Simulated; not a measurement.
MgAl2S4:

```xyz
7
Lattice="1.8576 1.0725 12.9611 -1.8576 1.0725 12.9611 0.0000 -2.1450 12.9611" Properties=species:S:1:pos:R:3 pbc="T T T"
S     0.0000    0.0000   27.3034
S     0.0000    0.0000   11.5800
S     0.0000    0.0000   34.3642
S     0.0000    0.0000    4.5192
Al    0.0000    0.0000   29.4738
Al    0.0000    0.0000    9.4096
Mg    0.0000    0.0000    0.0000
```

The cell comes from a database or a generator and needn't be the stable form of this composition.

```yaml
Program: an electronic-structure code
Task: relaxation of cell and atoms
Functional: PBE
Dispersion: D3(BJ)-ATM
Potentials_or_basis: built-in PAW
Cutoff: "420 eV (not typed: the program's choice for these potentials)"
k_mesh: 8 × 8 × 8
Occupations: fermi-dirac, width 0.05 eV
Spin: no spin polarisation
```

At the start: volume 22.13 Å³/atom.

How do energy, volume and symmetry change on relaxing?

It ends after 7 steps and the volume is 20.35 Å³/atom (-8.1 %); space group R-3m (No. 166, to 0.05 Å).

The path:
| step | energy change (eV) | largest force (eV/Å) | volume (Å³) |
| --- | --- | --- | --- |
| 1 | 0.0000 | 0.0351 | 154.93 |
| 2 | -0.0509 | 0.1133 | 146.62 |
| 3 | -0.0535 | 0.1629 | 138.48 |
| 4 | -0.0699 | 0.0229 | 141.69 |
| 5 | -0.0703 | 0.0699 | 142.42 |
| 6 | -0.0706 | 0.0092 | 142.45 |
| 7 | -0.0699 | 0.0093 | 142.45 |

Final structure:
```
S Al Mg
1.0
     1.83821    1.06129   12.17003
    -1.83821    1.06129   12.17003
     0.00000   -2.12258   12.17003
S Al Mg
4 2 1
Cartesian
  0.0000 0.0000 25.7105
  0.0000 0.0000 10.7996
  0.0000 0.0000 32.0105
  0.0000 0.0000 4.4996
  0.0000 0.0000 27.8693
  0.0000 0.0000 8.6408
  0.0000 0.0000 0.0000
```

Caveat: the plane-wave basis is chosen anew once the cell has moved, so the energies of steps on either side of that aren't comparable.

The run behind this (7 atoms in its input) took 22 s of wall time on 4 threads of Intel Xeon Platinum 8488C (Sapphire Rapids), with a peak memory of 0.67 GiB. Launch command: `dft run input.yaml --threads 4 --pin off --max-ram 11264MiB --backend cpu --events-out ev --progress --plain --runs-dir out`. The host was shared, so the time is rough. The program was a development build.
